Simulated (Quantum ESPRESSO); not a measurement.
# SnS (Cmcm) in Quantum ESPRESSO: notebook

The runs below take SnS through band structure, with PBE.

All numbers are computed with Quantum ESPRESSO 7.5; they aren't measurements. Logs are shortened: lines on timing, memory, paths and dates and some standing lists are left out, and cuts for length are marked.

## 1. The structure

It takes space group Cmcm (No. 63, orthorhombic). Conventional cell: a = 4.148 Å, b = 11.480 Å, c = 4.177 Å, α = 90.00°, β = 90.00°, γ = 90.00°. Sn (site symmetry m2m) has 5 S at 2.63 to 2.96 Å as nearest neighbours. S (site symmetry m2m) has 5 Sn at 2.63 to 2.96 Å as nearest neighbours.

Measurements of this composition are mostly on another form, of space group No. 62.

## 2. Band structure, PBE

File pw.in:

```
&CONTROL
  calculation = 'scf'
  prefix = 'pwscf'
  outdir = './tmp'
  pseudo_dir = './pseudo'
  tprnfor = .true.
  tstress = .true.
  disk_io = 'low'
/
&SYSTEM
  ibrav = 0
  A = 6.10320211
  nat = 4
  ntyp = 2
  ecutwfc = 72
  nbnd = 28
  occupations = 'smearing'
  smearing = 'fd'
  degauss = 0.00367493
/
&ELECTRONS
  conv_thr = 8d-10
  electron_maxstep = 120
  mixing_beta = 0.5
/
ATOMIC_SPECIES
Sn   118.7100 Sn.upf
S     32.0600 S.upf
CELL_PARAMETERS alat
   0.3398216154   -0.9404899095    0.0000000000
   0.3398216154    0.9404899095    0.0000000000
   0.0000000000    0.0000000000    0.6843948348
ATOMIC_POSITIONS alat
Sn     0.3398216154    0.7147723312    0.5132961261
Sn     0.3398216154   -0.7147723312    0.1710987087
S      0.3398216154    0.2840279527    0.5132961261
S      0.3398216154   -0.2840279527    0.1710987087
K_POINTS automatic
7 7 7 0 0 0
```

File bands.in:

```
&CONTROL
  calculation = 'bands'
  prefix = 'pwscf'
  outdir = './tmp'
  pseudo_dir = './pseudo'
  disk_io = 'low'
  verbosity = 'high'
/
&SYSTEM
  ibrav = 0
  A = 6.10320211
  nat = 4
  ntyp = 2
  ecutwfc = 72
  nbnd = 28
  occupations = 'smearing'
  smearing = 'fd'
  degauss = 0.00367493
/
&ELECTRONS
  conv_thr = 1d-08
  electron_maxstep = 120
  mixing_beta = 0.5
  diago_full_acc = .true.
/
ATOMIC_SPECIES
Sn   118.7100 Sn.upf
S     32.0600 S.upf
CELL_PARAMETERS alat
   0.3398216154   -0.9404899095    0.0000000000
   0.3398216154    0.9404899095    0.0000000000
   0.0000000000    0.0000000000    0.6843948348
ATOMIC_POSITIONS alat
Sn     0.3398216154    0.7147723312    0.5132961261
Sn     0.3398216154   -0.7147723312    0.1710987087
S      0.3398216154    0.2840279527    0.5132961261
S      0.3398216154   -0.2840279527    0.1710987087
K_POINTS crystal
60
 0.0000000000  0.0000000000  0.0000000000 1
 0.0471064610  0.0471064610  0.0000000000 1
 0.0942129219  0.0942129219  0.0000000000 1
 0.1413193829  0.1413193829  0.0000000000 1
 0.1884258439  0.1884258439  0.0000000000 1
 0.2355323048  0.2355323048  0.0000000000 1
 0.2826387658  0.2826387658  0.0000000000 1
 0.0000000000  0.5000000000  0.0000000000 1
 0.0000000000  0.5000000000  0.1000000000 1
 0.0000000000  0.5000000000  0.2000000000 1
 0.0000000000  0.5000000000  0.3000000000 1
 0.0000000000  0.5000000000  0.4000000000 1
 0.0000000000  0.5000000000  0.5000000000 1
 0.2826387658  0.2826387658  0.5000000000 1
 0.2355323048  0.2355323048  0.5000000000 1
 0.1884258439  0.1884258439  0.5000000000 1
 0.1413193829  0.1413193829  0.5000000000 1
 0.0942129219  0.0942129219  0.5000000000 1
 0.0471064610  0.0471064610  0.5000000000 1
 0.0000000000  0.0000000000  0.5000000000 1
 0.0000000000  0.0000000000  0.4166666667 1
 0.0000000000  0.0000000000  0.3333333333 1
 0.0000000000  0.0000000000  0.2500000000 1
 0.0000000000  0.0000000000  0.1666666667 1
 0.0000000000  0.0000000000  0.0833333333 1
 0.0000000000  0.0000000000  0.0000000000 1
-0.1250000000  0.1250000000  0.0000000000 1
-0.2500000000  0.2500000000  0.0000000000 1
-0.3750000000  0.3750000000  0.0000000000 1
-0.5000000000  0.5000000000  0.0000000000 1
-0.4565277532  0.5434722468  0.0000000000 1
-0.4130555063  0.5869444937  0.0000000000 1
-0.3695832595  0.6304167405  0.0000000000 1
-0.3261110126  0.6738889874  0.0000000000 1
-0.2826387658  0.7173612342  0.0000000000 1
-0.2826387658  0.7173612342  0.0833333333 1
-0.2826387658  0.7173612342  0.1666666667 1
-0.2826387658  0.7173612342  0.2500000000 1
-0.2826387658  0.7173612342  0.3333333333 1
-0.2826387658  0.7173612342  0.4166666667 1
-0.2826387658  0.7173612342  0.5000000000 1
-0.3188656382  0.6811343618  0.5000000000 1
-0.3550925105  0.6449074895  0.5000000000 1
-0.3913193829  0.6086806171  0.5000000000 1
-0.4275462553  0.5724537447  0.5000000000 1
-0.4637731276  0.5362268724  0.5000000000 1
-0.5000000000  0.5000000000  0.5000000000 1
-0.5000000000  0.5000000000  0.4285714286 1
-0.5000000000  0.5000000000  0.3571428571 1
-0.5000000000  0.5000000000  0.2857142857 1
-0.5000000000  0.5000000000  0.2142857143 1
-0.5000000000  0.5000000000  0.1428571429 1
-0.5000000000  0.5000000000  0.0714285714 1
-0.5000000000  0.5000000000  0.0000000000 1
 0.0000000000  0.0000000000  0.5000000000 1
-0.1000000000  0.1000000000  0.5000000000 1
-0.2000000000  0.2000000000  0.5000000000 1
-0.3000000000  0.3000000000  0.5000000000 1
-0.4000000000  0.4000000000  0.5000000000 1
-0.5000000000  0.5000000000  0.5000000000 1
```

Potentials or basis: PseudoDojo 0.4.1 SR PBE standard.

The run is started by

```sh
$ OMP_NUM_THREADS=1 pw.x -in pw.in > pw.out
$ OMP_NUM_THREADS=1 pw.x -in bands.in > bands.out
```

pw.out:

```text
This program is part of the open-source Quantum ESPRESSO suite
     for quantum simulation of materials; please cite
[... 9 lines left out ...]
     --------------------
     sticks:   dense  smooth     PW     G-vecs:    dense   smooth      PW
     Sum        1955    1955    573                55369    55369    8991

     Using Slab Decomposition

     bravais-lattice index     =            0
     lattice parameter (alat)  =      11.5334  a.u.
     unit-cell volume          =     671.1378 (a.u.)^3
     number of atoms/cell      =            4
     number of atomic types    =            2
     number of electrons       =        40.00
     number of Kohn-Sham states=           28
     kinetic-energy cutoff     =      72.0000  Ry
     charge density cutoff     =     288.0000  Ry
     scf convergence threshold =      8.0E-10
     mixing beta               =       0.5000
     number of iterations used =            8  plain     mixing
     Exchange-correlation= PBE
                           (   1   4   3   4   0   0   0)

     celldm(1)=  11.533380  celldm(2)=   0.000000  celldm(3)=   0.000000
     celldm(4)=   0.000000  celldm(5)=   0.000000  celldm(6)=   0.000000

     crystal axes: (cart. coord. in units of alat)
               a(1) = (   0.339822  -0.940490   0.000000 )
               a(2) = (   0.339822   0.940490   0.000000 )
               a(3) = (   0.000000   0.000000   0.684395 )

     reciprocal axes: (cart. coord. in units 2 pi/alat)
               b(1) = (  1.471360 -0.531638  0.000000 )
               b(2) = (  1.471360  0.531638 -0.000000 )
               b(3) = ( -0.000000  0.000000  1.461145 )

     PseudoPot. # 1 for Sn read from file:
     Sn.upf
     Pseudo is Norm-conserving + core correction, Zval = 14.0
     Generated using ONCVPSP code by D. R. Hamann
     Using radial grid of 1628 points,  6 beta functions with:
                l(1) =   0
                l(2) =   0
                l(3) =   1
                l(4) =   1
                l(5) =   2
                l(6) =   2

     PseudoPot. # 2 for S  read from file:
     S.upf
     Pseudo is Norm-conserving + core correction, Zval =  6.0
     Generated using ONCVPSP code by D. R. Hamann
     Using radial grid of 1146 points,  6 beta functions with:
                l(1) =   0
                l(2) =   0
                l(3) =   1
                l(4) =   1
                l(5) =   2
                l(6) =   2

     atomic species   valence    mass     pseudopotential
     Sn               14.00   118.71000     Sn( 1.00)
     S                 6.00    32.06000     S ( 1.00)

      8 Sym. Ops., with inversion, found ( 4 have fractional translation)

   Cartesian axes

     site n.     atom                  positions (alat units)
         1        Sn     tau(   1) = (   0.3398216   0.7147723   0.5132961  )
         2        Sn     tau(   2) = (   0.3398216  -0.7147723   0.1710987  )
         3        S      tau(   3) = (   0.3398216   0.2840280   0.5132961  )
         4        S      tau(   4) = (   0.3398216  -0.2840280   0.1710987  )

     number of k points=    64  Fermi-Dirac smearing, width (Ry)=  0.0037
                       cart. coord. in units 2pi/alat
        k(    1) = (   0.0000000   0.0000000   0.0000000), wk =   0.0058309
        k(    2) = (   0.0000000   0.0000000   0.2087350), wk =   0.0116618
        k(    3) = (   0.0000000   0.0000000   0.4174700), wk =   0.0116618
        k(    4) = (   0.0000000   0.0000000   0.6262049), wk =   0.0116618
        k(    5) = (   0.2101943   0.0759483   0.0000000), wk =   0.0233236
        k(    6) = (   0.2101943   0.0759483   0.2087350), wk =   0.0466472
[... 56 lines left out ...]
        k(   63) = (  -0.0000000  -0.4556896   0.4174700), wk =   0.0233236
        k(   64) = (  -0.0000000  -0.4556896   0.6262049), wk =   0.0233236

     Dense  grid:    55369 G-vectors     FFT dimensions: (  64,  64,  48)

     Initial potential from superposition of free atoms

     starting charge      39.9969, renormalised to      40.0000
     Starting wfcs are   26 randomized atomic wfcs +    2 random wfcs

     Self-consistent Calculation

     iteration #  1     ecut=    72.00 Ry     beta= 0.50
     Davidson diagonalization with overlap
     ethr =  1.00E-02,  avg # of iterations =  4.0

     Threshold (ethr) on eigenvalues was too large:
     Diagonalizing with lowered threshold

     Davidson diagonalization with overlap
     ethr =  5.27E-04,  avg # of iterations =  1.6

     total energy              =    -359.43891809 Ry
     estimated scf accuracy    <       0.20643240 Ry
[... 57 lines left out ...]
     iteration # 10     ecut=    72.00 Ry     beta= 0.50
     Davidson diagonalization with overlap
     ethr =  1.12E-11,  avg # of iterations =  2.0

     End of self-consistent calculation

          k = 0.0000 0.0000 0.0000 (  6931 PWs)   bands (ev):

   -13.3102 -13.3102 -13.2963 -13.2840 -13.2785 -13.2764 -13.2547 -13.2523
   -13.2473 -13.2112  -5.3964  -3.7164   2.1652   2.4275   3.5685   4.5643
     4.9956   5.8345   6.3098   7.4728  11.8690  11.9125  12.0770  12.3887
    13.1476  13.7379  13.7605  14.3728
[... 353 lines left out ...]
   -13.3030 -13.3000 -13.2938 -13.2913 -13.2788 -13.2717 -13.2531 -13.2473
   -13.2363 -13.2300  -4.3786  -4.0817   0.5495   1.0040   4.6194   5.3081
     5.8700   6.3054   7.0189   7.3650   9.4377   9.5785  10.9713  11.6259
    11.7747  12.6700  14.9062  15.3194

          k = 0.0000-0.3038 0.0000 (  6923 PWs)   bands (ev):

   -13.3141 -13.3062 -13.2895 -13.2873 -13.2752 -13.2724 -13.2634 -13.2548
   -13.2384 -13.2183  -5.2538  -3.9368   1.0660   3.4002   4.6658   4.7372
     4.7590   6.0294   6.1696   7.4862  10.2277  11.6197  11.6718  12.2131
    13.3635  13.6540  14.1247  14.4006

          k = 0.0000-0.3038 0.2087 (  6935 PWs)   bands (ev):

   -13.3123 -13.3027 -13.2913 -13.2887 -13.2778 -13.2704 -13.2614 -13.2527
   -13.2391 -13.2205  -5.1515  -3.9240   0.8920   2.8144   4.4688   4.8838
     5.2854   6.2534   6.4141   7.4607  10.3929  10.5614  11.6397  12.1107
    12.9553  13.6393  13.8425  14.4767

          k = 0.0000-0.3038 0.4175 (  6936 PWs)   bands (ev):

   -13.3084 -13.2996 -13.2912 -13.2884 -13.2837 -13.2686 -13.2567 -13.2470
   -13.2415 -13.2257  -4.8668  -3.9438   0.5748   1.8110   4.6612   5.2967
     5.7742   6.4105   6.7696   7.6719   9.3405  10.6554  10.9077  11.5173
    11.7349  13.0466  14.4867  15.6904

          k = 0.0000-0.3038 0.6262 (  6933 PWs)   bands (ev):

   -13.3046 -13.3018 -13.2920 -13.2893 -13.2787 -13.2713 -13.2510 -13.2456
   -13.2395 -13.2321  -4.4756  -4.1212   0.5283   0.9690   5.1593   5.7307
     5.8699   6.3391   6.9918   7.6194   9.2718  10.2188  10.2874  10.6787
    11.5432  12.2604  16.3309  16.4943
[... 52 lines left out ...]
   -13.3055 -13.3015 -13.2907 -13.2875 -13.2803 -13.2740 -13.2532 -13.2464
   -13.2358 -13.2300  -4.4283  -4.1314   0.3298   0.8006   5.8059   5.8704
     6.2467   6.3338   6.8919   7.4090   9.3252  10.2330  10.4097  10.8611
    11.0756  11.8200  15.7871  15.9069

     the Fermi energy is     8.4062 ev

!    total energy              =    -359.50158175 Ry
     estimated scf accuracy    <          5.2E-10 Ry
     smearing contrib. (-TS)   =      -0.00000041 Ry
     internal energy E=F+TS    =    -359.50158134 Ry

     The total energy is F=E-TS. E is the sum of the following terms:
     one-electron contribution =    -114.66592998 Ry
     hartree contribution      =      80.79592167 Ry
     xc contribution           =    -100.75794433 Ry
     ewald contribution        =    -224.87362869 Ry

     convergence has been achieved in  10 iterations

     Forces acting on atoms (cartesian axes, Ry/au):

     atom    1 type  1   force =     0.00000000   -0.01541363    0.00000000
     atom    2 type  1   force =    -0.00000000    0.01541363    0.00000000
     atom    3 type  2   force =     0.00000000    0.00017603    0.00000000
     atom    4 type  2   force =    -0.00000000   -0.00017603    0.00000000

     Total force =     0.021800     Total SCF correction =     0.000136

     Computing stress (Cartesian axis) and pressure

          total   stress  (Ry/bohr**3)                   (kbar)     P=      -12.69
  -0.00012469  -0.00000000   0.00000000          -18.34       -0.00        0.00
  -0.00000000  -0.00000872   0.00000000           -0.00       -1.28        0.00
   0.00000000   0.00000000  -0.00012530            0.00        0.00      -18.43

=------------------------------------------------------------------------------=
   JOB DONE.
=------------------------------------------------------------------------------=
```

Wall time 5 min (1 thread of Arm Neoverse V2, shared host); peak memory 0.28 GiB.

What came out:

| Property | Result |
| --- | --- |
| Free energy | -4891.2682 eV |
| Pressure | -1.3 GPa |
| Largest force | 0.396 eV/Å |
| Band gap on the k mesh | 0.84 eV, indirect (least direct gap 0.97 eV) |
| Band gap along the path | 0.64 eV, indirect (least direct gap 0.84 eV) |

Forces on the atoms (eV/Å):
```
Sn   0.000 -0.396  0.000
Sn   0.000  0.396  0.000
S    0.000  0.005  0.000
S    0.000 -0.005  0.000
```

Stress tensor (GPa, compression positive):
```
-1.83  0.00  0.00
 0.00 -0.13  0.00
 0.00  0.00 -1.84
```

Levels at the corners of the path, in eV from the valence-band top:
```
point  band 17  band 18  band 19  band 20  band 21  band 22  band 23  band 24
    Γ    -3.00    -2.16    -1.69    -0.52     3.87     3.92     4.08     4.39
    X    -1.78    -1.75    -1.26     0.00     1.29     1.30     1.99     2.45
    S    -1.93    -1.74    -0.77    -0.17     1.46     1.52     1.55     2.85
    R    -3.65    -3.65    -1.69    -1.69     2.62     2.62     4.48     4.48
    A    -3.05    -3.05    -1.78    -1.78     2.49     2.49     4.73     4.73
    Z    -1.78    -1.78    -0.38    -0.38     1.27     1.27     2.03     2.03
    Γ    -3.00    -2.16    -1.69    -0.52     3.87     3.92     4.08     4.39
    Y    -2.20    -1.93    -1.66    -0.60     0.64     3.38     4.03     4.43
   X1    -1.78    -1.75    -1.26     0.00     1.29     1.30     1.99     2.45
   A1    -3.05    -3.05    -1.78    -1.78     2.49     2.49     4.73     4.73
    T    -1.71    -1.71    -1.03    -1.03     1.88     1.88     2.57     2.57
    Y    -2.20    -1.93    -1.66    -0.60     0.64     3.38     4.03     4.43
    Z    -1.78    -1.78    -0.38    -0.38     1.27     1.27     2.03     2.03
    T    -1.71    -1.71    -1.03    -1.03     1.88     1.88     2.57     2.57
```

Caveat: spin-orbit coupling is left out, which moves the levels of the heavy elements; the mesh misses the band edges, which the band path finds closer together; the cell was measured hot, at 905 K.

## 3. Band structure, PBE, spin-orbit coupling, no magnetisation

File pw.in:

```
&CONTROL
  calculation = 'scf'
  prefix = 'pwscf'
  outdir = './tmp'
  pseudo_dir = './pseudo'
  tprnfor = .true.
  tstress = .true.
  disk_io = 'low'
/
&SYSTEM
  ibrav = 0
  nat = 4
  ntyp = 2
  ecutwfc = 72
  nbnd = 56
  occupations = 'smearing'
  smearing = 'fd'
  degauss = 0.00367493
  noncolin = .true.
  lspinorb = .true.
/
&ELECTRONS
  conv_thr = 8d-10
  electron_maxstep = 120
  mixing_beta = 0.5
/
ATOMIC_SPECIES
Sn   118.7100 Sn.upf
S     32.0600 S.upf
CELL_PARAMETERS bohr
   3.9192919825  -10.8470279554    0.0000000000
   3.9192919825   10.8470279554    0.0000000000
   0.0000000000    0.0000000000    7.8933860226
ATOMIC_POSITIONS bohr
Sn     3.9192919825    8.2437412461    5.9200395169
Sn     3.9192919825   -8.2437412461    1.9733465056
S      3.9192919825    3.2758024425    5.9200395169
S      3.9192919825   -3.2758024425    1.9733465056
K_POINTS automatic
5 5 5 0 0 0
```

bands.in: that of step 2 with these lines changed.

```diff
@@ -10,3 +10,2 @@
   ibrav = 0
-  A = 6.10320211
   nat = 4
@@ -14,3 +13,3 @@
   ecutwfc = 72
-  nbnd = 28
+  nbnd = 56
   occupations = 'smearing'
@@ -18,2 +17,4 @@
   degauss = 0.00367493
+  noncolin = .true.
+  lspinorb = .true.
 /
@@ -28,11 +29,11 @@
 S     32.0600 S.upf
-CELL_PARAMETERS alat
-   0.3398216154   -0.9404899095    0.0000000000
-   0.3398216154    0.9404899095    0.0000000000
-   0.0000000000    0.0000000000    0.6843948348
-ATOMIC_POSITIONS alat
-Sn     0.3398216154    0.7147723312    0.5132961261
-Sn     0.3398216154   -0.7147723312    0.1710987087
-S      0.3398216154    0.2840279527    0.5132961261
-S      0.3398216154   -0.2840279527    0.1710987087
+CELL_PARAMETERS bohr
+   3.9192919825  -10.8470279554    0.0000000000
+   3.9192919825   10.8470279554    0.0000000000
+   0.0000000000    0.0000000000    7.8933860226
+ATOMIC_POSITIONS bohr
+Sn     3.9192919825    8.2437412461    5.9200395169
+Sn     3.9192919825   -8.2437412461    1.9733465056
+S      3.9192919825    3.2758024425    5.9200395169
+S      3.9192919825   -3.2758024425    1.9733465056
 K_POINTS crystal
```

Potentials or basis: PseudoDojo 0.4 FR PBE standard.

The run is started by

```sh
$ OMP_NUM_THREADS=1 pw.x -in pw.in > pw.out
$ OMP_NUM_THREADS=1 pw.x -in bands.in > bands.out
```

Run time: 17 min. Hardware: 1 thread of Arm Neoverse V2, shared host; peak memory 0.82 GiB.

Results (log left out):

```
Free energy             : -4889.1453 eV
Pressure                : -1.3 GPa
Largest force           : 0.392 eV/Å
Band gap along the path : 0.62 eV, indirect (least direct gap 0.80 eV)
```

Forces on the atoms (eV/Å):
```
Sn   0.000 -0.392  0.000
Sn   0.000  0.392  0.000
S    0.000  0.019  0.000
S    0.000 -0.019  0.000
```

Stress tensor (GPa, compression positive):
```
-1.77  0.00  0.00
 0.00 -0.21  0.00
 0.00  0.00 -1.84
```

Levels at the corners of the path, in eV from the valence-band top:
```csv
point,band 37,band 38,band 39,band 40,band 41,band 42,band 43,band 44
Γ,-1.69,-1.69,-0.53,-0.53,3.79,3.79,3.92,3.92
X,-1.27,-1.27,0.00,0.00,1.09,1.09,1.45,1.45
S,-0.78,-0.78,-0.17,-0.17,1.30,1.30,1.51,1.51
R,-1.70,-1.70,-1.70,-1.70,2.60,2.60,2.60,2.60
A,-1.80,-1.80,-1.76,-1.76,2.41,2.41,2.54,2.54
Z,-0.38,-0.38,-0.38,-0.38,1.22,1.22,1.22,1.22
Γ,-1.69,-1.69,-0.53,-0.53,3.79,3.79,3.92,3.92
Y,-1.67,-1.67,-0.60,-0.60,0.62,0.62,3.35,3.35
X1,-1.27,-1.27,0.00,0.00,1.09,1.09,1.45,1.45
A1,-1.80,-1.80,-1.76,-1.76,2.41,2.41,2.54,2.54
T,-1.04,-1.04,-1.04,-1.04,1.85,1.85,1.85,1.85
Y,-1.67,-1.67,-0.60,-0.60,0.62,0.62,3.35,3.35
Z,-0.38,-0.38,-0.38,-0.38,1.22,1.22,1.22,1.22
T,-1.04,-1.04,-1.04,-1.04,1.85,1.85,1.85,1.85
```

Caveat: the cell was measured hot, at 905 K.
